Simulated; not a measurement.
**CaSn3: varying the input**

The task: vary one input for CaSn3 at random, run each variation, and where one fails, undo its changes one group at a time.

Program: an electronic-structure code. Level of theory: DFT PBE, scalar-relativistic, plane waves, PAW for the reference; the trials change it, as their inputs show. These are calculated values, not measurements.

4 further runs of the same task are left out: 2 that didn't finish, 2 set aside as unsound or not needed.

## (1) The structure to begin with

The structure is cubic, space group Pm-3m (No. 221). Conventional cell: a = 4.732 Å, b = 4.732 Å, c = 4.732 Å, α = 90.00°, β = 90.00°, γ = 90.00°. Ca (site symmetry m-3m) has 12 Sn at 3.35 Å as nearest neighbours. Sn (site symmetry 4/mmm) is surrounded by 4 Ca at 3.35 Å and 8 Sn at 3.35 Å.

As a file:

```cif
data_structure
_symmetry_space_group_name_H-M 'P 1'
_symmetry_Int_Tables_number 1
_cell_length_a 4.7320
_cell_length_b 4.7320
_cell_length_c 4.7320
_cell_angle_alpha 90.000
_cell_angle_beta 90.000
_cell_angle_gamma 90.000
_cell_volume 105.96
loop_
_atom_site_label
_atom_site_type_symbol
_atom_site_fract_x
_atom_site_fract_y
_atom_site_fract_z
_atom_site_occupancy
Ca1 Ca 0.00000 0.00000 0.00000 1
Sn1 Sn 0.00000 0.50000 0.50000 1
Sn2 Sn 0.50000 0.00000 0.50000 1
Sn3 Sn 0.50000 0.50000 0.00000 1
```

The structure comes from the Crystallography Open Database; it is used as listed.

## (2) The reference input

File input.yaml:

```yaml
crystal:
  lattice:
    - [4.732, 0.0, 0.0]
    - [0.0, 4.732, 0.0]
    - [0.0, 0.0, 4.732]
  atoms:
    - { symbol: Ca, position: [0.0, 0.0, 0.0] }
    - { symbol: Sn, position: [0.0, 0.5, 0.5] }
    - { symbol: Sn, position: [0.5, 0.0, 0.5] }
    - { symbol: Sn, position: [0.5, 0.5, 0.0] }
basis:
  ecutwfc: 420
kpoints:
  mp_grid: { grid: [4, 4, 4] }
hamiltonian:
  xc: pbe
scf:
  occupations: { method: gaussian, width: 0.1 }
output:
  forces: true
  stress: true
  eigenvalues: true
```

It was run beforehand and gave: -4972.7243 eV/atom at zero smearing, pressure 1.05 GPa, largest force 0.000 eV/Å, no gap on the mesh, in 6 SCF cycles and 3.8 s.

These settings were drawn at random to show what each does; none of the numbers is a converged property of the crystal. Energies are extrapolated to zero smearing. Many trials also carry a cap on SCF cycles, which stays when other changes are undone.

## (3) Trial 1

input.yaml, as its differences from that of step 2:

```diff
@@ -15,5 +15,7 @@
 hamiltonian:
-  xc: pbe
+  xc: lda
 scf:
   occupations: { method: gaussian, width: 0.1 }
+  max_iter: 30
+  convergence: { dr2_threshold: "1e-6 eV" }
 output:
@@ -22 +24,2 @@
   eigenvalues: true
+  populations: true
```

Run with:

```console
dft run input.yaml --threads 1 --pin off --max-ram 1331MiB --backend cpu --events-out ev --progress --plain --runs-dir out
```

Log, cut to the lines that bear on the results:

```text
Warning: scf.convergence.dr2_threshold = 1e-6 eV is looser than this run's default, which is 1e-7 eV or tighter. The error in the forces grows as the threshold's square root, so leave the key out unless less accurate forces are enough
Warning: output.stress: scf.convergence.dr2_threshold = 1e-6 eV is looser than the 4e-10 eV advised for a printed stress (1e-10 eV for each atom of the cell: 4). What an SCF threshold leaves in a stress goes as its square root, and in the free energy as the threshold itself, and one [...]
Warning: RAYON_NUM_THREADS=1 ignored (pool sized by the plan → 1); use --threads N
[...]
Pseudopotentials: kind: paw
Pseudopotential: Ca, paw, valence charge 10, recommended cutoff 420 eV (normal), Ca.paw
Pseudopotential: Sn, paw, valence charge 14, recommended cutoff 420 eV (normal), Sn.paw
Functional definition: SPW92
[...]
Crystal: 4 atoms, lattice volume = 105.958 Å³
Basis set: ecut = 420 eV, 2103 PW (Γ)
Bands: 32, of which v1, the nominal top of the filled ones, is band 26 counted from 1 (25 counted from 0)
Symmetry: 48 space group operations
Space group: Pm-3m (ITA 221), of the structure as read, at distance tolerance 4.7e-5 Å
k-points: 10 of 64
[...]
SCF iter   1: F=—  HF=-19412.904856 eV  |F-HF|=—  |Δ(HF+E_count)|=         —  Δρ=6.76e-3  dr2=3.25e-2  ethr=1.77e-3  ⟨swp⟩=8.7  Hψ=1575  notcnv=0
[...]
SCF iter   6: F=-19412.893396 eV  HF=-19412.893396 eV  |F-HF|=2.04e-8  |Δ(HF+E_count)|=   2.29e-7  Δρ=4.71e-6  dr2=3.86e-8  ethr=1.49e-9  ⟨swp⟩=7.4  Hψ=1518  notcnv=0
[...]
SCF converged after 6 iterations
Free energy (F): -19412.893396 eV
[...]
E sigma→0 (E₀):  -19412.883785 eV
Entropy (-TS):   -0.019221 eV (-4.805 meV/atom)
Fermi energy:    10.336936 eV
[...]
--- Forces (eV/Å), atoms counted from 1 ---
  atom   1  Ca    -0.00000000     0.00000000     0.00000000
  atom   2  Sn     0.00000000     0.00000000    -0.00000000
  atom   3  Sn     0.00000000    -0.00000000    -0.00000000
  atom   4  Sn     0.00000000    -0.00000000     0.00000000
[...]
--- Stress (GPa, compression-positive) ---
       -3.232679       0.000000       0.000000
        0.000000      -3.232679       0.000000
        0.000000       0.000000      -3.232679
  P = ⅓ Tr σ = -3.2327 GPa (-32.327 kbar)
--- Band table (eV; the first three rows and the last of 10) ---
[...]
--- Löwdin populations: 4 sites ---
  site symbol       q [e]
     0     Ca      8.3370
     1     Sn     14.4075
     2     Sn     14.4075
     3     Sn     14.4075
  spilling = 0.008469 (of n_electrons = 52.000000)
```

Run time: 4.6 s. Hardware: 1 thread of Arm Neoverse N1, shared host; peak memory 0.39 GiB.

The run converges in 6 SCF iterations on 10 irreducible k-points: pressure -3.23 GPa, no gap on the mesh. It warns that the SCF threshold is loose for the forces; that the typed SCF threshold is loose for the stress.

## (4) Trial 2

input.yaml, as its differences from that of step 2:

```diff
@@ -10,2 +10,3 @@
     - { symbol: Sn, position: [0.5, 0.5, 0.0] }
+total_charge: 0.25
 basis:
@@ -18,2 +19,3 @@
   occupations: { method: gaussian, width: 0.1 }
+  self_checks: high
 output:
```

Run with:

```console
dft run input.yaml --threads 1 --pin off --max-ram 1331MiB --backend cpu --events-out ev --progress --plain --runs-dir out
```

Log, cut to the lines that bear on the results:

```text
Warning: RAYON_NUM_THREADS=1 ignored (pool sized by the plan → 1); use --threads N
[...]
Pseudopotentials: kind: paw
Pseudopotential: Ca, paw, valence charge 10, recommended cutoff 420 eV (normal), Ca.paw
Pseudopotential: Sn, paw, valence charge 14, recommended cutoff 420 eV (normal), Sn.paw
Functional definition: PBE
[...]
Crystal: 4 atoms, lattice volume = 105.958 Å³
Basis set: ecut = 420 eV, 2103 PW (Γ), exchange–correlation on 64×64×64 points (8 copies of the dense FFT grid, shifted against one another)
Bands: 32, of which v1, the nominal top of the filled ones, is band 26 counted from 1 (25 counted from 0)
Symmetry: 48 space group operations
Space group: Pm-3m (ITA 221), of the structure as read, at distance tolerance 4.7e-5 Å
k-points: 10 of 64
[...]
SCF iter   1: F=—  HF=-19893.640876 eV  |F-HF|=—  |Δ(HF+E_count)|=         —  Δρ=1.09e-2  dr2=1.34e-1  ethr=1.77e-3  ⟨swp⟩=8.9  Hψ=1559  notcnv=0
[...]
SCF iter   7: F=-19893.574969 eV  HF=-19893.574969 eV  |F-HF|=1.15e-9  |Δ(HF+E_count)|=   1.18e-8  Δρ=2.81e-6  dr2=1.29e-8  ethr=1.93e-10  ⟨swp⟩=9.4  Hψ=1381  notcnv=0
[...]
SCF converged after 7 iterations
Free energy (F): -19893.574969 eV
[...]
E sigma→0 (E₀):  -19893.566319 eV
Entropy (-TS):   -0.017300 eV (-4.325 meV/atom)
Fermi energy:    10.654841 eV
[...]
--- Forces (eV/Å), atoms counted from 1 ---
  atom   1  Ca    -0.00000000    -0.00000000    -0.00000000
  atom   2  Sn     0.00000000     0.00000000     0.00000000
  atom   3  Sn     0.00000000    -0.00000000     0.00000000
  atom   4  Sn     0.00000000     0.00000000     0.00000000
[...]
--- Stress (GPa, compression-positive) ---
        2.030947      -0.000000       0.000000
        0.000000       2.030947       0.000000
        0.000000       0.000000       2.030947
  P = ⅓ Tr σ = 2.0309 GPa (20.309 kbar)
--- Band table (eV; the first three rows and the last of 10) ---
[...]
```

It took 4.8 s on 1 thread of Arm Neoverse N1, shared host; peak memory 0.4 GiB.

The run converges in 7 SCF iterations on 10 irreducible k-points: pressure 2.03 GPa (with the neutralising background of the charged cell), no gap on the mesh.

## (5) Trial 3

input.yaml, as its differences from that of step 2:

```diff
@@ -13,3 +13,3 @@
 kpoints:
-  mp_grid: { grid: [4, 4, 4] }
+  mp_grid: { grid: [2, 2, 2] }
 hamiltonian:
@@ -17,3 +17,5 @@
 scf:
-  occupations: { method: gaussian, width: 0.1 }
+  occupations: { method: cold, width: 0.43 }
+  max_iter: 30
+  convergence: { dr2_threshold: "1e-8 eV" }
 output:
```

Run with:

```console
dft run input.yaml --threads 1 --pin off --max-ram 1331MiB --backend cpu --events-out ev --progress --plain --runs-dir out
```

Log, cut to the lines that bear on the results:

```text
Warning: output.stress: scf.convergence.dr2_threshold = 1e-8 eV is looser than the 4e-10 eV advised for a printed stress (1e-10 eV for each atom of the cell: 4). What an SCF threshold leaves in a stress goes as its square root, and in the free energy as the threshold itself, and one [...]
Warning: RAYON_NUM_THREADS=1 ignored (pool sized by the plan → 1); use --threads N
[...]
Pseudopotentials: kind: paw
Pseudopotential: Ca, paw, valence charge 10, recommended cutoff 420 eV (normal), Ca.paw
Pseudopotential: Sn, paw, valence charge 14, recommended cutoff 420 eV (normal), Sn.paw
Functional definition: PBE
[...]
Crystal: 4 atoms, lattice volume = 105.958 Å³
Basis set: ecut = 420 eV, 2103 PW (Γ), exchange–correlation on 64×64×64 points (8 copies of the dense FFT grid, shifted against one another)
Bands: 32, of which v1, the nominal top of the filled ones, is band 26 counted from 1 (25 counted from 0)
Symmetry: 48 space group operations
Space group: Pm-3m (ITA 221), of the structure as read, at distance tolerance 4.7e-5 Å
k-points: 4 of 8
[...]
SCF iter   7: F=-19889.477662 eV  HF=-19889.477662 eV  |F-HF|=1.46e-11  |Δ(HF+E_count)|=   9.15e-9  S|Δr|=    0.00e0  Δρ=1.93e-6  dr2=3.92e-9  ethr=1.92e-11  ⟨swp⟩=6.8  Hψ=659  notcnv=0
[...]
SCF converged after 7 iterations
Stability not checked: this state was not tested for a lower state beside it, because cold or Methfessel-Paxton smearing, or corrected tetrahedra, fill the levels in a way that the test cannot read (fill_not_monotonic; see scf.lower_state_search)
Free energy (F): -19889.477662 eV
[...]
E sigma→0 (E₀):  -19889.485111 eV
Entropy (-TS):   0.022348 eV (5.587 meV/atom)
Fermi energy:    10.496895 eV
[...]
--- Forces (eV/Å), atoms counted from 1 ---
  atom   1  Ca    -0.00000000     0.00000000    -0.00000000
  atom   2  Sn     0.00000000    -0.00000000    -0.00000000
  atom   3  Sn     0.00000000    -0.00000000    -0.00000000
  atom   4  Sn     0.00000000    -0.00000000     0.00000000
[...]
--- Stress (GPa, compression-positive) ---
        0.303250      -0.000000       0.000000
       -0.000000       0.303250       0.000000
        0.000000       0.000000       0.303250
  P = ⅓ Tr σ = 0.3032 GPa (3.032 kbar)
--- Band table (eV) ---
[...]
```

It took 1.9 s on 1 thread of Arm Neoverse N1, shared host; peak memory 0.36 GiB.

The run converges in 7 SCF iterations on 4 irreducible k-points: energy 353 meV per atom above the reference, pressure 0.30 GPa, no gap on the mesh. It warns that the typed SCF threshold is loose for the stress.

(Part 1 of 2 ends here.)
